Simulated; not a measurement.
# La2SeO2: a short molecular-dynamics run, part 2 of 2

What does La2SeO2 do over 40 steps of 1 fs under a Langevin thermostat and barostat at 2000 K and 10 GPa? The cell is a database structure of 5 atoms, taken as it stands, without a relaxation.

DFT PBE, plane waves, PAW, scalar-relativistic, no spin polarisation.

### 3 The log goes on

The log, continued:

```text
md step     6: t =     6.00 fs  T =  2011.6 K  F+E_penalty+E_count = -19114.58223224 eV  E_kin = 1.300071 eV  conserved = -19107.93813645 eV  P_inst = 3.0348 GPa  V = 103.6651 Å³  selection 1  (5 SCF iters)
md step     7: t =     7.00 fs  T =  1858.7 K  F+E_penalty+E_count = -19114.55162370 eV  E_kin = 1.201304 eV  conserved = -19107.93819898 eV  P_inst = 3.1643 GPa  V = 103.5783 Å³  selection 1  (5 SCF iters)
md step     8: t =     8.00 fs  T =  1727.6 K  F+E_penalty+E_count = -19114.51739440 eV  E_kin = 1.116559 eV  conserved = -19107.93805466 eV  P_inst = 3.2940 GPa  V = 103.5213 Å³  selection 1  (5 SCF iters)
md step     9: t =     9.00 fs  T =  1426.3 K  F+E_penalty+E_count = -19114.48296713 eV  E_kin = 0.921849 eV  conserved = -19107.93792547 eV  P_inst = 3.2924 GPa  V = 103.4850 Å³  selection 1  (6 SCF iters)
md step    10: t =    10.00 fs  T =  1241.1 K  F+E_penalty+E_count = -19114.44820810 eV  E_kin = 0.802113 eV  conserved = -19107.93785049 eV  P_inst = 3.3814 GPa  V = 103.4382 Å³  selection 1  (7 SCF iters)
md step    11: t =    11.00 fs  T =  1269.1 K  F+E_penalty+E_count = -19114.41131553 eV  E_kin = 0.820245 eV  conserved = -19107.93786395 eV  P_inst = 3.6426 GPa  V = 103.3768 Å³  selection 1  (6 SCF iters)
md step    12: t =    12.00 fs  T =  1346.2 K  F+E_penalty+E_count = -19114.37087219 eV  E_kin = 0.870077 eV  conserved = -19107.93789876 eV  P_inst = 3.9762 GPa  V = 103.2981 Å³  selection 1  (5 SCF iters)
md step    13: t =    13.00 fs  T =  1277.7 K  F+E_penalty+E_count = -19114.32810157 eV  E_kin = 0.825797 eV  conserved = -19107.93787194 eV  P_inst = 4.2517 GPa  V = 103.1865 Å³  selection 1  (6 SCF iters)
md step    14: t =    14.00 fs  T =  1258.9 K  F+E_penalty+E_count = -19114.28320795 eV  E_kin = 0.813654 eV  conserved = -19107.93788733 eV  P_inst = 4.5859 GPa  V = 103.0601 Å³  selection 1  (5 SCF iters)
md step    15: t =    15.00 fs  T =  1171.4 K  F+E_penalty+E_count = -19114.23601475 eV  E_kin = 0.757086 eV  conserved = -19107.93783751 eV  P_inst = 4.8714 GPa  V = 102.9448 Å³  selection 1  (5 SCF iters)
md step    16: t =    16.00 fs  T =  1165.2 K  F+E_penalty+E_count = -19114.18488186 eV  E_kin = 0.753060 eV  conserved = -19107.93789174 eV  P_inst = 5.2245 GPa  V = 102.8306 Å³  selection 1  (5 SCF iters)
md step    17: t =    17.00 fs  T =  1136.4 K  F+E_penalty+E_count = -19114.13181967 eV  E_kin = 0.734474 eV  conserved = -19107.93781344 eV  P_inst = 5.5810 GPa  V = 102.7007 Å³  selection 1  (6 SCF iters)
md step    18: t =    18.00 fs  T =  1074.6 K  F+E_penalty+E_count = -19114.07957593 eV  E_kin = 0.694492 eV  conserved = -19107.93785192 eV  P_inst = 5.9674 GPa  V = 102.5011 Å³  selection 1  (6 SCF iters)
md step    19: t =    19.00 fs  T =  1007.3 K  F+E_penalty+E_count = -19114.02596106 eV  E_kin = 0.651042 eV  conserved = -19107.93784407 eV  P_inst = 6.4236 GPa  V = 102.2324 Å³  selection 1  (6 SCF iters)
md step    20: t =    20.00 fs  T =   986.0 K  F+E_penalty+E_count = -19113.97167245 eV  E_kin = 0.637277 eV  conserved = -19107.93785851 eV  P_inst = 6.9428 GPa  V = 101.9386 Å³  selection 1  (9 SCF iters)
md step    21: t =    21.00 fs  T =   923.6 K  F+E_penalty+E_count = -19113.92064760 eV  E_kin = 0.596927 eV  conserved = -19107.93777433 eV  P_inst = 7.4192 GPa  V = 101.6472 Å³  selection 1  (5 SCF iters)
md step    22: t =    22.00 fs  T =   972.4 K  F+E_penalty+E_count = -19113.87242546 eV  E_kin = 0.628470 eV  conserved = -19107.93776640 eV  P_inst = 7.9188 GPa  V = 101.3919 Å³  selection 1  (5 SCF iters)
md step    23: t =    23.00 fs  T =   939.9 K  F+E_penalty+E_count = -19113.82281986 eV  E_kin = 0.607458 eV  conserved = -19107.93772957 eV  P_inst = 8.3747 GPa  V = 101.1253 Å³  selection 1  (5 SCF iters)
md step    24: t =    24.00 fs  T =   906.3 K  F+E_penalty+E_count = -19113.77849220 eV  E_kin = 0.585747 eV  conserved = -19107.93757616 eV  P_inst = 8.7881 GPa  V = 100.8743 Å³  selection 1  (5 SCF iters)
md step    25: t =    25.00 fs  T =   949.3 K  F+E_penalty+E_count = -19113.74040367 eV  E_kin = 0.613535 eV  conserved = -19107.93755611 eV  P_inst = 9.1890 GPa  V = 100.6633 Å³  selection 1  (5 SCF iters)
md step    26: t =    26.00 fs  T =   787.2 K  F+E_penalty+E_count = -19113.71156272 eV  E_kin = 0.508759 eV  conserved = -19107.93748989 eV  P_inst = 9.3784 GPa  V = 100.4703 Å³  selection 1  (5 SCF iters)
md step    27: t =    27.00 fs  T =   844.8 K  F+E_penalty+E_count = -19113.69471316 eV  E_kin = 0.545973 eV  conserved = -19107.93748478 eV  P_inst = 9.6014 GPa  V = 100.3288 Å³  selection 1  (5 SCF iters)
md step    28: t =    28.00 fs  T =   941.7 K  F+E_penalty+E_count = -19113.68813170 eV  E_kin = 0.608613 eV  conserved = -19107.93753764 eV  P_inst = 9.7651 GPa  V = 100.2211 Å³  selection 1  (6 SCF iters)
md step    29: t =    29.00 fs  T =   862.4 K  F+E_penalty+E_count = -19113.69206524 eV  E_kin = 0.557346 eV  conserved = -19107.93755483 eV  P_inst = 9.7251 GPa  V = 100.1343 Å³  selection 1  (5 SCF iters)
md step    30: t =    30.00 fs  T =   791.7 K  F+E_penalty+E_count = -19113.70788656 eV  E_kin = 0.511683 eV  conserved = -19107.93766567 eV  P_inst = 9.6225 GPa  V = 100.0572 Å³  selection 1  (8 SCF iters)
md step    31: t =    31.00 fs  T =   890.4 K  F+E_penalty+E_count = -19113.73704623 eV  E_kin = 0.575439 eV  conserved = -19107.93781140 eV  P_inst = 9.5882 GPa  V = 99.9697 Å³  selection 1  (5 SCF iters)
md step    32: t =    32.00 fs  T =   916.5 K  F+E_penalty+E_count = -19113.77125918 eV  E_kin = 0.592320 eV  conserved = -19107.93786573 eV  P_inst = 9.4870 GPa  V = 99.8747 Å³  selection 1  (5 SCF iters)
md step    33: t =    33.00 fs  T =   948.4 K  F+E_penalty+E_count = -19113.80565799 eV  E_kin = 0.612973 eV  conserved = -19107.93796022 eV  P_inst = 9.4074 GPa  V = 99.7538 Å³  selection 1  (5 SCF iters)
md step    34: t =    34.00 fs  T =   910.6 K  F+E_penalty+E_count = -19113.84066511 eV  E_kin = 0.588494 eV  conserved = -19107.93793337 eV  P_inst = 9.2831 GPa  V = 99.6258 Å³  selection 1  (5 SCF iters)
md step    35: t =    35.00 fs  T =   937.2 K  F+E_penalty+E_count = -19113.87564317 eV  E_kin = 0.605704 eV  conserved = -19107.93809298 eV  P_inst = 9.1639 GPa  V = 99.5270 Å³  selection 1  (5 SCF iters)
md step    36: t =    36.00 fs  T =   985.2 K  F+E_penalty+E_count = -19113.90768191 eV  E_kin = 0.636764 eV  conserved = -19107.93804811 eV  P_inst = 9.0693 GPa  V = 99.4291 Å³  selection 1  (5 SCF iters)
md step    37: t =    37.00 fs  T =  1036.1 K  F+E_penalty+E_count = -19113.93806879 eV  E_kin = 0.669641 eV  conserved = -19107.93810252 eV  P_inst = 8.9992 GPa  V = 99.3276 Å³  selection 1  (5 SCF iters)
md step    38: t =    38.00 fs  T =   961.9 K  F+E_penalty+E_count = -19113.96603709 eV  E_kin = 0.621706 eV  conserved = -19107.93811679 eV  P_inst = 8.8575 GPa  V = 99.2161 Å³  selection 1  (6 SCF iters)
md step    39: t =    39.00 fs  T =  1134.0 K  F+E_penalty+E_count = -19113.99132913 eV  E_kin = 0.732923 eV  conserved = -19107.93818944 eV  P_inst = 8.9097 GPa  V = 99.0877 Å³  selection 1  (5 SCF iters)
Crystal: 5 atoms, lattice volume = 98.958 Å³
iter 1 solved again at ethr=1.29e-6 eV; its pass at ethr=3.10e-3 eV (dr2=6.44e-4 eV) is discarded
SCF iter   1: F=—  HF=-19114.015130 eV  |F-HF|=—  |Δ(HF+E_count)|=         —  Δρ=1.21e-3  dr2=6.88e-4  ethr=1.29e-6  ⟨swp⟩=2.3  Hψ=4337  notcnv=0
preconditioner: auto → Resta (q_TF=auto, 2.435 Å⁻¹)  ε∞=4.5  [insulator: Δε(μ)=1.894 eV  Ē_g=11.963 eV  σ=0.050 eV  W_gap=1.00  n_scr=22 (ndim 8)  ℏωp=22.4 eV  f_vac=0.022  D(μ)=0.00/eV (n_scr^D=0)  ε∞_Penn≈4.5]
SCF iter   2: F=—  HF=-19114.015064 eV  |F-HF|=—  |Δ(HF+E_count)|=   6.60e-5  Δρ=6.47e-4  dr2=2.14e-4  ethr=1.29e-6  ⟨swp⟩=2.0  Hψ=961  notcnv=0
SCF iter   3: F=—  HF=-19114.015072 eV  |F-HF|=—  |Δ(HF+E_count)|=   7.62e-6  Δρ=2.86e-4  dr2=7.18e-5  ethr=4.29e-7  ⟨swp⟩=2.0  Hψ=943  notcnv=0
SCF iter   4: F=—  HF=-19114.015069 eV  |F-HF|=—  |Δ(HF+E_count)|=   2.34e-6  Δρ=6.26e-5  dr2=3.64e-6  ethr=1.44e-7  ⟨swp⟩=2.0  Hψ=953  notcnv=0
SCF iter   5: F=—  HF=-19114.015070 eV  |F-HF|=—  |Δ(HF+E_count)|=   9.29e-7  Δρ=1.47e-5  dr2=2.26e-7  ethr=7.28e-9  ⟨swp⟩=2.0  Hψ=1085  notcnv=0
SCF iter   6: F=—  HF=-19114.015071 eV  |F-HF|=—  |Δ(HF+E_count)|=   1.99e-7  Δρ=5.28e-6  dr2=2.48e-8  ethr=4.53e-10  ⟨swp⟩=2.0  Hψ=960  notcnv=0
SCF iter   7: F=—  HF=-19114.015071 eV  |F-HF|=—  |Δ(HF+E_count)|=   2.13e-8  Δρ=5.64e-6  dr2=2.74e-8  ethr=1.00e-11  ⟨swp⟩=5.0  Hψ=2676  notcnv=0
SCF iter   8: F=-19114.015071 eV  HF=-19114.015071 eV  |F-HF|=4.73e-10  |Δ(HF+E_count)|=   4.32e-9  Δρ=7.39e-7  dr2=3.26e-10  ethr=1.00e-11  ⟨swp⟩=3.1  Hψ=2607  notcnv=0
SCF 41 converged in 8 iterations: F = -19114.015071 eV  dr2 = 3.26e-10
md step    40: t =    40.00 fs  T =  1120.8 K  F+E_penalty+E_count = -19114.01507060 eV  E_kin = 0.724387 eV  conserved = -19107.93820893 eV  P_inst = 8.8504 GPa  V = 98.9576 Å³  selection 1  (8 SCF iters)
Basis set: ecut = 420 eV, 1955 PW (Γ), exchange–correlation on 54×54×96 points (8 copies of the dense FFT grid, shifted against one another)
Initial wavefunctions: pseudopotential atomic-orbital guess (no wavefunctions were taken with the density)
iter 1 solved again at ethr=5.48e-8 eV; its pass at ethr=3.10e-3 eV (dr2=2.74e-5 eV) is discarded
SCF iter   1: F=—  HF=-19114.015448 eV  |F-HF|=—  |Δ(HF+E_count)|=         —  Δρ=1.05e-5  dr2=1.93e-8  ethr=5.48e-8  ⟨swp⟩=4.2  Hψ=4528  notcnv=0
preconditioner: auto → Resta (q_TF=auto, 2.435 Å⁻¹)  ε∞=4.5  [insulator: Δε(μ)=1.894 eV  Ē_g=11.956 eV  σ=0.050 eV  W_gap=1.00  n_scr=22 (ndim 8)  ℏωp=22.4 eV  f_vac=0.022  D(μ)=0.00/eV (n_scr^D=0)  ε∞_Penn≈4.5]
SCF iter   2: F=—  HF=-19114.015399 eV  |F-HF|=—  |Δ(HF+E_count)|=   4.88e-5  Δρ=5.70e-6  dr2=9.68e-9  ethr=3.86e-11  ⟨swp⟩=3.0  Hψ=1386  notcnv=0
SCF iter   3: F=-19114.015399 eV  HF=-19114.015399 eV  |F-HF|=5.68e-9  |Δ(HF+E_count)|=   1.23e-8  Δρ=3.08e-6  dr2=1.26e-9  ethr=1.00e-11  ⟨swp⟩=4.0  Hψ=2150  notcnv=0
SCF 42 converged in 3 iterations: F = -19114.015399 eV  dr2 = 1.26e-9
SCF converged after 3 iterations
Free energy (F): -19114.015399 eV
Harris-Foulkes:  -19114.015399 eV  (|F-HF|=5.68e-9)
Internal energy: -19114.015399 eV  (E = F + TS)
E sigma→0 (E₀):  -19114.015399 eV
Fermi energy:    11.506054 eV
--- Per-component energies (eV) ---
  E_band       = -367.788361
  E_kinetic    = 862.533628
  E_local      = -3729.331525  (includes V_loc(G=0)·N_el)
  E_nonlocal   = -307.622317
  E_hartree    = 1687.600445
  E_xc         = -535.794740
  E_vxc        = -588.606761  (∫ρ·V_xc dr)
  E_paw        = -13061.095740  (= ΣΔE_a)
  E_vpaw       = 20.033570  (= ΣTr[D̂ρ^β])
  E_aug_tail   = 0.004274  (compensation charges beyond the density's cutoff)
  E_ewald      = -4030.309423
  E_smearing   = -0.000000  (= −TS)
  E_closure    = -0.000000  (closes the sum)
  Σ components = -19114.015399   (vs F -19114.015399, Δ=0.00e0)
--- Forces (eV/Å), atoms counted from 1 ---
  atom   1  La     1.03135969     1.11198175    -0.85994061
  atom   2  La    -0.36392682    -0.93046039     1.70277134
  atom   3  O      0.20161858    -0.24339199    -1.26199539
  atom   4  O     -1.17176555     0.17534283    -0.10708173
  atom   5  Se     0.30270975    -0.11347923     0.52624448
  max |Σ_I F_I| component: 7.03e-6 eV/Å
--- Stress (GPa, compression-positive) ---
        7.951021       1.875656      -1.600172
        1.875656       7.761692      -0.506802
       -1.600171      -0.506802       8.489956
  P = ⅓ Tr σ = 8.0676 GPa (80.676 kbar)
--- MD trajectory: 40 steps, t = 0.0 → 40.0 fs ---
  final state: T = 1120.8 K   F+E_penalty+E_count = -19114.01507060 eV   E_kin = 0.724387 eV
  conserved energy: peak-to-peak 7.241e-4 eV (1.448e-4 eV/atom) over 40.0 fs
  cell: V = 98.9576 Å³ at the end; means of 41 rows, the approach among them: V = 101.7179 Å³, P_inst = 6.4330 GPa
  mean static stress (GPa): xx 6.7557  yy 5.2743  zz 4.8302  yz -0.4692  xz -1.5300  xy 3.0189
  the result is of one more SCF, on plane waves selected at the last cell: its energy does not rank with the rows'
```

It took 1.8 min on 2 threads of an Arm CPU, shared host; peak memory 0.42 GiB.

### 4 What the atoms did

The trajectory, every 3 steps (energies from step 0); msd is the mean square displacement from the start, the centre of mass held:

```tsv
time (fs)	T (K)	potential energy change (meV/atom)	conserved energy change (meV/atom)	volume (Å³/atom)	pressure (GPa)	msd O (Å²)	msd La (Å²)	msd Se (Å²)
0.0	1600	0.0	0.00	20.78	2.3	0.000	0.000	0.000
3.0	1808	3.2	0.00	20.77	2.5	0.003	0.000	0.000
6.0	2012	14.6	-0.02	20.73	3.0	0.011	0.002	0.000
9.0	1426	34.5	0.02	20.70	3.3	0.024	0.003	0.000
12.0	1346	56.9	0.03	20.66	4.0	0.037	0.006	0.000
15.0	1171	83.9	0.04	20.59	4.9	0.051	0.009	0.001
18.0	1075	115.2	0.04	20.50	6.0	0.066	0.013	0.001
21.0	924	146.9	0.05	20.33	7.4	0.077	0.017	0.001
24.0	906	175.4	0.09	20.17	8.8	0.085	0.021	0.001
27.0	845	192.1	0.11	20.07	9.6	0.089	0.025	0.001
30.0	792	189.5	0.07	20.01	9.6	0.088	0.029	0.001
33.0	948	169.9	0.02	19.95	9.4	0.079	0.032	0.002
36.0	985	149.5	0.00	19.89	9.1	0.070	0.035	0.003
39.0	1134	132.8	-0.03	19.82	8.9	0.062	0.037	0.003
40.0	1121	128.1	-0.03	19.79	8.9	0.059	0.038	0.004
```

time (fs), T (K) and a bar:
```
      0.0       1600 ######################
      2.0       1794 ###########################
      3.0       1808 ############################
      5.0       1897 ##############################
      7.0       1859 #############################
      9.0       1426 #################
     10.0       1241 ############
     12.0       1346 ###############
     14.0       1259 #############
     16.0       1165 ##########
     17.0       1136 #########
     19.0       1007 ######
     21.0        924 ####
     23.0        940 ####
     24.0        906 ###
     26.0        787 
     28.0        942 ####
     30.0        792 
     31.0        890 ###
     33.0        948 ####
     35.0        937 ####
     37.0       1036 #######
     38.0        962 #####
     40.0       1121 #########
```

### 5 Positions and forces

Extended XYZ, with forces in eV/Å:

```xyz
5
Lattice="2.045 3.543 0.000 -2.045 3.543 0.000 0.000 0.000 7.160" Properties=species:S:1:pos:R:3:forces:R:3 pbc="T T T" time_fs=5.0 T=1897 dE=0.0487
La   -0.013    2.333    2.080    0.276    0.182   -0.254
La    0.010    4.755    5.083   -0.138   -0.164    0.463
O    -0.054    2.379    4.486    0.405   -0.001   -0.164
O     0.098    4.714    2.721   -0.583   -0.051   -0.216
Se   -0.007   -0.006   -0.007    0.041    0.033    0.172
5
Lattice="2.043 3.539 0.000 -2.043 3.539 0.000 0.000 0.000 7.153" Properties=species:S:1:pos:R:3:forces:R:3 pbc="T T T" time_fs=10.0 T=1241 dE=0.2072
La   -0.024    2.299    2.084    0.666    0.465   -0.560
La    0.019    4.780    5.074   -0.333   -0.371    0.734
O    -0.105    2.386    4.520    0.815    0.113   -0.445
O     0.193    4.696    2.699   -1.212   -0.247    0.005
Se   -0.007   -0.006   -0.016    0.063    0.040    0.265
5
Lattice="2.040 3.533 0.000 -2.040 3.533 0.000 0.000 0.000 7.141" Properties=species:S:1:pos:R:3:forces:R:3 pbc="T T T" time_fs=15.0 T=1171 dE=0.4194
La   -0.035    2.263    2.084    1.131    0.786   -0.924
La    0.027    4.796    5.059   -0.576   -0.626    1.008
O    -0.141    2.376    4.541    1.171    0.315   -0.678
O     0.258    4.671    2.671   -1.774   -0.511    0.271
Se    0.001   -0.008   -0.025    0.048    0.036    0.322
5
Lattice="2.033 3.522 0.000 -2.033 3.522 0.000 0.000 0.000 7.118" Properties=species:S:1:pos:R:3:forces:R:3 pbc="T T T" time_fs=20.0 T=986 dE=0.6837
La   -0.046    2.225    2.075    1.680    1.215   -1.271
La    0.032    4.804    5.032   -0.864   -0.840    1.407
O    -0.163    2.381    4.574    1.453    0.435   -1.032
O     0.297    4.656    2.649   -2.325   -0.864    0.495
Se   -0.001   -0.009   -0.029    0.057    0.054    0.400
5
Lattice="2.025 3.507 0.000 -2.025 3.507 0.000 0.000 0.000 7.088" Properties=species:S:1:pos:R:3:forces:R:3 pbc="T T T" time_fs=25.0 T=949 dE=0.9150
La   -0.057    2.192    2.059    2.244    1.668   -1.556
La    0.035    4.809    5.000   -0.962   -0.945    1.763
O    -0.143    2.389    4.599    1.415    0.437   -1.332
O     0.315    4.648    2.636   -2.810   -1.202    0.632
Se   -0.015    0.000   -0.035    0.114    0.042    0.493
5
Lattice="2.021 3.500 0.000 -2.021 3.500 0.000 0.000 0.000 7.074" Properties=species:S:1:pos:R:3:forces:R:3 pbc="T T T" time_fs=30.0 T=792 dE=0.9475
La   -0.056    2.166    2.044    2.258    1.764   -1.571
La    0.043    4.821    4.979   -0.857   -0.970    1.881
O    -0.101    2.408    4.609    1.112    0.280   -1.487
O     0.306    4.624    2.625   -2.712   -1.102    0.621
Se   -0.032    0.005   -0.043    0.200    0.029    0.555
5
Lattice="2.017 3.494 0.000 -2.017 3.494 0.000 0.000 0.000 7.061" Properties=species:S:1:pos:R:3:forces:R:3 pbc="T T T" time_fs=35.0 T=937 dE=0.7797
La   -0.049    2.151    2.028    1.687    1.491   -1.246
La    0.049    4.832    4.965   -0.584   -0.884    1.803
O    -0.043    2.443    4.587    0.618   -0.072   -1.426
O     0.257    4.576    2.630   -1.987   -0.534    0.279
Se   -0.043    0.015   -0.049    0.265   -0.001    0.591
5
Lattice="2.013 3.487 0.000 -2.013 3.487 0.000 0.000 0.000 7.048" Properties=species:S:1:pos:R:3:forces:R:3 pbc="T T T" time_fs=40.0 T=1121 dE=0.6403
La   -0.039    2.141    2.015    1.031    1.112   -0.860
La    0.055    4.838    4.952   -0.364   -0.930    1.703
O     0.013    2.447    4.552    0.202   -0.243   -1.262
O     0.186    4.503    2.636   -1.172    0.175   -0.107
Se   -0.049    0.032   -0.047    0.303   -0.113    0.526
```

### 6 What came out

What follows sums up all 2 parts. Changes of volume or cell count from the first structure of part 1.

| quantity | value |
| --- | --- |
| length | 40 steps of 1 fs |
| temperature, first and last step | 1600 and 1121 K |
| temperature, second half | mean 940 K, from 787 to 1134 K |
| potential energy, second half | +165 meV/atom from the start |
| largest change of the conserved energy | 0.11 meV/atom |
| volume, first and last step | 20.78 and 19.79 Å³/atom |
| mean square displacement, second half | O 0.078, La 0.028, Se 0.002 Å² |

**Reading.** Against a set 2000 K the second half averages 940 K with a spread of 85 K (in equilibrium 5 atoms would scatter by about 730 K, over a far longer run); 165 meV/atom has gone into potential energy, and a thermostat that acts over some 100 fs has not made it up in 40 fs. The conserved energy strays from its start by at most 0.11 meV/atom, under 0.1 % of the mean kinetic energy, so a step of 1 fs is short enough over this time. The farthest move is 0.32 Å, against a mean nearest distance of 2.4 Å at the start: no atom has changed site so far. The volume changes by -4.7 % from first to last step, and is still moving at the end, so it is no equilibrium value. A run of 40 fs with 5 atoms shows the motion but fixes no equilibrium value.
